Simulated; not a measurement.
Crystal: NaF (Villiaumite).

```xyz
2
Lattice="0.0000 2.3200 2.3200 2.3200 0.0000 2.3200 2.3200 2.3200 0.0000" Properties=species:S:1:pos:R:3 pbc="T T T"
Na    0.0000    0.0000    0.0000
F     2.3200    2.3200    2.3200
```

Base run:

- Program: an electronic-structure code
- Functional: LDA
- Potentials or basis: all-electron LAPW, scalar-relativistic
- Cutoff: 262 eV (chosen from the basis error)
- Basis error allowed: 0.001 eV/atom
- k mesh: 10 × 10 × 10
- Occupations: fermi-dirac, width 0.05 eV
- Spin: no spin polarisation

Its results: band gap on the k mesh 5.94 eV, direct; pressure -4.4 GPa.

Q: The run is repeated on the same cell with these changes: functional from LDA to r2SCAN. What comes out?

A: Band gap on the k mesh 7.11 eV, direct; pressure -1.5 GPa.

r2SCAN gives the wider gap, since meta-GGAs in the generalised Kohn-Sham scheme recover part of the derivative discontinuity.

Wall times with 2 atoms in the input: LDA band structure, 6.5 s; r2SCAN band structure, 7.9 s. They ran on one thread of Intel Xeon Platinum 8259CL (Skylake/Cascade Lake). Each time covers all that its run computed. The hosts were shared with other jobs. The program was a development build.
